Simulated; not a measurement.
# KMnP (P4/nmm)

Computed with DFT r2SCAN, scalar-relativistic, plane waves, PAW.

Cutoff 500 eV; k points 8×8×6 on the computed 6-atom cell (Γ-centred); Gaussian smearing, width 0.10 eV; collinear spin from starting moments 0 0 4.66 4.66 0 0 μB.

The structure is relaxed at this level of theory with its symmetry kept. Whether it is the stable form of this composition wasn't checked.

It takes space group P4/nmm (No. 129, tetragonal). The conventional cell has a = 4.351 Å, b = 4.351 Å, c = 7.603 Å, α = 90.00°, β = 90.00°, γ = 90.00°. K (site symmetry 4mm) has 5 P at 3.35 to 3.54 Å and 4 Mn at 3.46 Å and 4 K at 3.79 Å as nearest neighbours. Around Mn (site symmetry -4m2) lie 4 P at 2.57 Å. P (site symmetry 4mm) is surrounded by 4 Mn at 2.57 Å.

```json
{
  "Volume per atom": "23.99 Å³",
  "Formation energy from the elements' standard states (uncorrected)": "-0.584 eV/atom",
  "Generalised Kohn–Sham band gap": "none (metal)",
  "Density of states at the Fermi level": "1.63 states/eV per cell",
  "Löwdin character within 0.5 eV of the Fermi level": "Mn 3d 66 %, P 3p 19 %, unprojected 10 %",
  "Bader charges (e)": "K (2 in the cell) 0.74, Mn (2 in the cell) 0.92, P (2 in the cell) -1.66",
  "Total moment": "9.79 μB per cell",
  "Site moments (μB; atoms counted from 1 over the whole cell)": "K (atom 1) 0.04, K (atom 2) 0.04, Mn (atom 3) 4.23, Mn (atom 4) 4.23, P (atom 5) 0.06, P (atom 6) 0.06"
}
```

The state reached may not be the lowest one. The run saw a state lower than the one given here. Only parallel moments were tried here.

Only this magnetic start was tried.

Cost: 1 run of about 5.6 core-minutes, on Intel Xeon Platinum 8259CL (Skylake/Cascade Lake) (shared hosts).